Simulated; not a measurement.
Structure: K2CO3 (C2/c) from a database of computed structures, at its r2SCAN minimum. It is monoclinic, C2/c (No. 15); conventional cell a = 5.592 Å, b = 10.030 Å, c = 6.750 Å, β = 100.8°, 15.49 Å³ an atom. K is surrounded by 8 O at 2.82–2.99 Å; K is surrounded by 6 O at 2.63–2.73 Å; C is surrounded by 3 O at 1.29 Å; O is surrounded by 1 C at 1.29 Å and 5 K at 2.63–2.99 Å; O is surrounded by 1 C at 1.29 Å and 4 K at 2.65–2.82 Å.

```
K C O
1.0
     2.79588   -5.01517    0.00261
     2.79588    5.01517    0.00261
    -1.27518    0.00000    6.62803
K C O
4 2 6
Cartesian
  1.8395 1.6615 4.9736
  2.4771 -1.6615 1.6596
  -0.6376 0.0000 3.3140
  0.0000 0.0000 0.0000
  2.4771 1.6857 1.6596
  1.8395 -1.6857 4.9736
  2.8803 -1.0435 4.5582
  1.8395 -2.9774 4.9736
  2.4771 2.9774 1.6596
  1.4363 1.0435 2.0750
  0.7987 -1.0435 5.3891
  3.5179 1.0435 1.2442
```

3 runs of the program on this cell differ in the functional (and in the settings that go with it). Levels are in eV from each run's valence top; v1 is the last filled band, c1 the first empty one.

Run A, mean stress -0.1 GPa (compression positive):
```tsv
point	v2	v1	c1	c2
Γ	-0.02	0.00	5.80	7.64
Y	-0.30	-0.11	7.15	7.35
M	-0.21	-0.21	7.54	7.54
A	-0.01	-0.01	7.08	7.08
L₂	-0.26	-0.17	7.19	7.64
V₂	-0.24	-0.18	7.19	7.65
```

Run B, mean stress +2.9 GPa (compression positive):
```tsv
point	v2	v1	c1	c2
Γ	-0.02	0.00	4.07	5.57
Y	-0.31	-0.11	5.32	5.41
M	-0.22	-0.22	5.51	5.51
A	-0.01	-0.01	5.20	5.20
L₂	-0.26	-0.17	5.19	5.59
V₂	-0.25	-0.18	5.20	5.64
```

Run C, mean stress 0.0 GPa (compression positive):
```tsv
point	v2	v1	c1	c2
Γ	-0.02	0.00	4.61	6.29
Y	-0.30	-0.11	5.93	6.00
M	-0.21	-0.21	6.16	6.16
A	-0.01	-0.01	5.87	5.87
L₂	-0.25	-0.17	5.83	6.27
V₂	-0.24	-0.18	5.85	6.34
```

**Question.** Match the runs to PBE, r2SCAN, HSE06.

**Answer.** A is HSE06, B is PBE, C is r2SCAN. In order of the gap: PBE 4.07, r2SCAN 4.61, HSE06 5.80 eV.

The values are computed, spin-unpolarised, and not measurements.

The program warns that its thresholds are loose for a hybrid's stress.

The meshes of the hybrids are coarse, so their gaps aren't converged to the digits shown.

Wall times with 12 atoms in the input: PBE band structure, 6.7 s; r2SCAN single point, 8.2 s; r2SCAN relaxation, 30 s; PBE relaxation, 37 s; HSE06 single point, 45 s. They ran on one NVIDIA H100 GPU, with 2 threads of AMD EPYC 7R13 (Zen 3). This isn't a like-for-like benchmark. The hosts were shared, so the times are rough. The program was a development build.
